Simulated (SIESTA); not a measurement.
InTe:

```
Te In
1.0
     0.00000    3.08000    3.08000
     3.08000    0.00000    3.08000
     3.08000    3.08000    0.00000
Te In
1 1
Cartesian
  3.0800 3.0800 3.0800
  0.0000 0.0000 0.0000
```

| Property | Result |
| --- | --- |
| Program | SIESTA 5.4.2 |
| Task | single point |
| Functional | PBE |
| Potentials or basis | PseudoDojo 0.4 standard (PBE files) |
| Basis | DZP (energy shift 0.003 Ry; two zetas on semicore shells) |
| Grid cutoff | 500 Ry |
| Energy shift | 0.003 Ry |
| k mesh | 8 × 8 × 8 |
| Occupations | fermi-dirac, width 0.05 eV |
| Spin | no spin polarisation |

On this cell: pressure 3.9 GPa; largest force zero by symmetry; band gap on the k mesh none (metal or under the smearing width).

The same run follows on a disturbed copy (atoms moved at random, drawn with an rms of 0.05 Å):

```xyz
2
Lattice="0.0000 3.0800 3.0800 3.0800 0.0000 3.0800 3.0800 3.0800 0.0000" Properties=species:S:1:pos:R:3 pbc="T T T"
Te    3.0747    3.0647    3.1047
In   -0.0216    0.0164   -0.0363
```

Q: What does the disturbed cell give?

A: The energy (extrapolated to zero smearing) moves by +2.5 meV/atom; pressure 4.0 GPa; largest force 0.139 eV/Å; band gap on the k mesh none (metal or under the smearing width).

Forces in eV/Å, atoms in the order of the input:
```
Te  -0.036  0.061 -0.119
In   0.035 -0.062  0.119
```

Stress tensor (GPa, compression positive):
```
3.87 0.02 0.02
0.02 3.94 0.01
0.02 0.01 4.10
```

Caveats: the basis of atomic orbitals isn't converged, which shifts pressures, moduli and gaps.

Cost: of two timed runs behind this (PBE single point; inputs of 2 atoms), the shorter took 32 s of wall time and the longer 34 s, on one thread of Arm Neoverse V2. Launch command: `siesta < InTe.fdf > InTe.out 2>&1`. The hosts were shared with other jobs.
